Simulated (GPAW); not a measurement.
Crystal: AlRh.

```
Rh Al
1.0
     2.97732    0.00000    0.00000
     0.00000    2.97732    0.00000
     0.00000    0.00000    2.97732
Rh Al
1 1
Direct
  0.50000 0.50000 0.50000
  0.00000 0.00000 0.00000
```

The cell comes from a database or a generator and needn't be the stable form of this composition.

```yaml
Program: GPAW 26.7.0
Task: relaxation of cell and atoms
Functional: PBEsol
Dispersion: D3(BJ)
Potentials_or_basis: PAW data sets generated in the run's folder for this functional
Cutoff: 600 eV
Basis: pw
k_mesh: 9 × 9 × 9
Occupations: fermi-dirac, width 0.05 eV
Spin: no spin polarisation
```

At the start: pressure -5.5 GPa; volume 13.20 Å³/atom.

Q: How do energy, volume and symmetry change on relaxing?

A: Over 3 steps the energy falls by 5.9 meV/atom and the volume is 12.85 Å³/atom (-2.6 %); space group Pm-3m (No. 221, to 0.05 Å).

The path:
| step | energy change (eV) | largest force (eV/Å) | pressure (GPa) | volume (Å³) |
| --- | --- | --- | --- | --- |
| 1 | 0.0000 | 0.0000 | -5.45 | 26.39 |
| 2 | -0.0071 | 0.0000 | -3.49 | 26.14 |
| 3 | -0.0117 | 0.0000 | 0.12 | 25.71 |

Final structure:
```
Rh Al
1.0
     2.95139    0.00000    0.00000
     0.00000    2.95139    0.00000
     0.00000    0.00000    2.95139
Rh Al
1 1
Direct
  0.50000 0.50000 0.50000
  0.00000 0.00000 0.00000
```

Caveat: the real-space grid changes only in steps as the cell moves; pairwise dispersion overbinds metals, which lowers pressure and volume.

The PBEsol+D3(BJ) cell relaxation behind this (2 atoms in its input) took 44 s of wall time on one thread of Arm Neoverse V1. The host was shared with other jobs, which can slow a run.
